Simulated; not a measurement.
Set up this calculation, as the native input.

| Item | Value |
| --- | --- |
| Task | band structure |
| Functional | r2SCAN |
| Potentials or basis | all-electron LAPW, scalar-relativistic |
| Cutoff | 355 eV (chosen from the basis error) |
| Basis error allowed | 0.002 eV/atom |
| k mesh | 7 × 7 × 7 |
| Occupations | fermi-dirac, width 0.05 eV |
| Spin | no spin polarisation |

Crystal: ScF3.

```xyz
4
Lattice="4.0125 0.0000 0.0000 0.0000 4.0125 0.0000 0.0000 0.0000 4.0125" Properties=species:S:1:pos:R:3 pbc="T T T"
Sc    0.0000    0.0000    0.0000
F     0.0000    0.0000    2.0062
F     0.0000    2.0062    0.0000
F     2.0062    0.0000    0.0000
```

The input as run:

input.yaml

```yaml
crystal:
  lattice:
    - [4.01245, 0.0, 0.0]
    - [0.0, 4.01245, 0.0]
    - [0.0, 0.0, 4.01245]
  atoms:
    - { symbol: Sc, position: [0.0, 0.0, 0.0] }
    - { symbol: F, position: [0.0, 0.0, 0.5] }
    - { symbol: F, position: [0.0, 0.5, 0.0] }
    - { symbol: F, position: [0.5, 0.0, 0.0] }
kpoints:
  mp_grid: { grid: [7, 7, 7] }
  band_path:
    path:
      - [0.0, 0.0, 0.0]
      - [0.0, 0.5, 0.0]
      - [0.5, 0.5, 0.0]
      - [0.0, 0.0, 0.0]
      - [0.5, 0.5, 0.5]
      - [0.0, 0.5, 0.0]
    npoints: 8
scf:
  occupations: { method: fermi_dirac, width: 0.05 }
hamiltonian:
  xc: r2scan
  pseudopotentials: { kind: all_electron, lapw: { basis_error: 0.002 } }
output:
  forces: true
  stress: true
  eigenvalues: true
```

Potentials or basis: all-electron LAPW, scalar-relativistic.

Launch:

```bash
$ dft run input.yaml --threads 2 --pin off --max-ram 8192MiB --backend cpu --events-out ev --progress --plain --runs-dir out
```

Results of the run:

| Quantity | Value |
| --- | --- |
| Pressure | 1.3 GPa |
| Band gap on the k mesh | 7.09 eV, indirect (least direct gap 7.58 eV) |
| Band gap along the path | 7.06 eV, indirect (least direct gap 7.58 eV) |

Wall time 14 s on 2 threads of Arm Neoverse V1, with other jobs on the host, peak memory 0.36 GiB.
